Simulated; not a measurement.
## How the vibrations of InAg3 change with volume

Theory: DFT LDA, scalar-relativistic, plane waves, PAW. Plane waves to 420 eV; Γ-centred k mesh 10×10×10; Fermi-Dirac smearing of 0.15 eV. No spin polarisation. Phonons by linear response, acoustic sum rule imposed.

Equilibrium structure at this level:
```xyz
4
Lattice="4.0869 0.0000 0.0000 0.0000 4.0869 0.0000 0.0000 0.0000 4.0869" Properties=species:S:1:pos:R:3 pbc="T T T"
In    0.0000    0.0000    0.0000
Ag    0.0000    2.0434    2.0434
Ag    2.0434    0.0000    2.0434
Ag    2.0434    2.0434    0.0000
```

In a metal, frequencies depend on the k mesh and the smearing, soft modes most.

Cells at 0.98 and 1.02 times the equilibrium volume were relaxed in shape and atoms as far as symmetry leaves them free; γ = −d ln ν / d ln V, modes matched by rank.

Problem. Give the optical frequencies at Γ (cm⁻¹) at the three volumes and the mode Grüneisen parameters.

Solution.
```json
{"0.98 V": "107", "V": "101", "1.02 V": "95", "γ": "3.00", "degeneracy": "3"}
{"0.98 V": "113", "V": "107", "1.02 V": "101", "γ": "2.78", "degeneracy": "3"}
{"0.98 V": "175", "V": "166", "1.02 V": "157", "γ": "2.76", "degeneracy": "3"}
```

Problem. What pressures hold the two strained cells, and what bulk modulus follows?

Solution. 2.58 GPa at 0.98 V and -2.25 GPa at 1.02 V, so B = −dP/d ln V ≈ 121 GPa.

Wall time of the runs, where recorded: LDA single point (2 runs, 4 atoms), 7.2 to 9.7 s each; LDA cell relaxation (4 atoms), 43 s; LDA phonon run (3 runs), 3.6 to 5.1 min each. They ran on one thread of Arm Neoverse V2 or Intel Xeon Platinum 8259CL (Skylake/Cascade Lake). The times give a sense of scale, and aren't a controlled comparison. The hosts were shared, and the program was a development build.
